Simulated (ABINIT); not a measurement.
Runs of ABINIT 10.8.3 (patched build) on MnPt. It takes space group P4/mmm (No. 123, tetragonal). Conventional cell: a = 2.830 Å, b = 2.830 Å, c = 3.660 Å, α = 90.00°, β = 90.00°, γ = 90.00°. Pt (site symmetry 4/mmm) has 8 Mn at 2.71 Å and 4 Pt at 2.83 Å as nearest neighbours. Mn (site symmetry 4/mmm) has 8 Pt at 2.71 Å and 4 Mn at 2.83 Å as nearest neighbours. 

```tsv
level	potentials or basis	k mesh	cutoff (eV)	fine-grid cutoff	mesh quality	gap on the mesh (eV)	pressure (GPa)	moment (μB)
PBEsol	JTH PAW PBE v2.0	7 × 7 × 6	707	1306.15 eV	not flagged	none	(a)	4.23
LDA	JTH PAW LDA v2.0	7 × 7 × 6	544	1088.46 eV	not flagged	none	-	4.05
LDA	JTH PAW LDA v2.0	5 × 5 × 4	544	1088.46 eV	coarse	none	-	4.09
LDA	JTH PAW LDA v2.0	4 × 4 × 3	544	1088.46 eV	coarse	none	-	3.54
PBE	JTH PAW PBE v2.0	7 × 7 × 6	707	1306.15 eV	not flagged	none	5.7	(b)
```

Alike in all rows: task single point; spin collinear, ferromagnetic start; cell as given; smearing fermi-dirac 0.05 eV.

Fill in the values left out.

(a) -2.5; (b) 4.25.

Caveats: some runs use coarse meshes; the PAW data sets were made with another functional, which shifts forces and pressure a little (some runs).

A k mesh can miss the band edges, and the runs leave out spin-orbit coupling on Pt.

A gap of «none» marks a metal or a gap under the smearing width.

Wall time of the runs with 2 atoms in the input: LDA single point (3 runs), 26 to 75 s each; PBE single point, 1.9 min; PBEsol single point, 2.3 min. They ran on one thread of Arm Neoverse V1. Launch command: `abinit run.abi > log 2>&1`. The times give a sense of scale, and aren't a controlled comparison. The hosts were shared with other jobs, which can slow a run.
